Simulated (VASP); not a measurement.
Crystal: Cs2InAgBr6.

```
Cs In Ag Br
1.0
     0.00000    5.61200    5.61200
     5.61200    0.00000    5.61200
     5.61200    5.61200    0.00000
Cs In Ag Br
2 1 1 6
Direct
  0.75000 0.75000 0.75000
  0.25000 0.25000 0.25000
  0.00000 0.00000 0.00000
  0.50000 0.50000 0.50000
  0.75599 0.24400 0.24400
  0.24400 0.24400 0.75599
  0.24400 0.75599 0.75599
  0.24400 0.75599 0.24400
  0.75599 0.24400 0.75599
  0.75599 0.75599 0.24400
```

The cell comes from a database or a generator and needn't be the stable form of this composition.

| Quantity | Value |
| --- | --- |
| Program | VASP 6.6.1 |
| Task | relaxation of cell and atoms |
| Functional | LDA |
| Potentials or basis | VASP PAW LDA potentials, release 64 (Cs_sv, In_d, Ag, Br) |
| Cutoff | 600 eV |
| k mesh | 6 × 6 × 6 |
| Occupations | methfessel-paxton, width 0.1 eV |
| Spin | no spin polarisation |

At the start: pressure -3.2 GPa; volume 35.35 Å³/atom.

Question: Where does the relaxation end?

Answer: Over 7 steps the energy falls by 52.8 meV/atom and the volume is 30.93 Å³/atom (-12.5 %); space group Fm-3m (No. 225, to 0.05 Å).

The path:
```tsv
step	energy change (eV)	largest force (eV/Å)	pressure (GPa)	volume (Å³)
1	0.0000	0.0188	-3.25	353.49
2	-0.4637	0.3353	-0.65	318.11
3	-0.4763	0.4003	-0.02	312.29
4	-0.5135	0.2182	0.01	310.30
5	-0.5278	0.0038	0.11	307.97
6	-0.5279	0.0106	0.11	308.12
7	-0.5282	0.0015	-0.04	309.29
```

Final structure:
```
CELL_PARAMETERS angstrom
0.00000 5.36760 5.36760
5.36760 0.00000 5.36760
5.36760 5.36760 0.00000
ATOMIC_POSITIONS crystal
Cs 0.75000 0.75000 0.75000
Cs 0.25000 0.25000 0.25000
In 0.00000 0.00000 0.00000
Ag 0.50000 0.50000 0.50000
Br 0.75195 0.24805 0.24805
Br 0.24805 0.24805 0.75195
Br 0.24805 0.75195 0.75195
Br 0.24805 0.75195 0.24805
Br 0.75195 0.24805 0.75195
Br 0.75195 0.75195 0.24805
```

Cost: the LDA cell relaxation behind this (10 atoms in its input) needed 5.9 min of wall time on 4 MPI ranks of Intel Xeon 6975P-C (Granite Rapids). Command: `mpirun -np 4 vasp_std > vasp.out`. The host was shared with other jobs, which can slow a run.
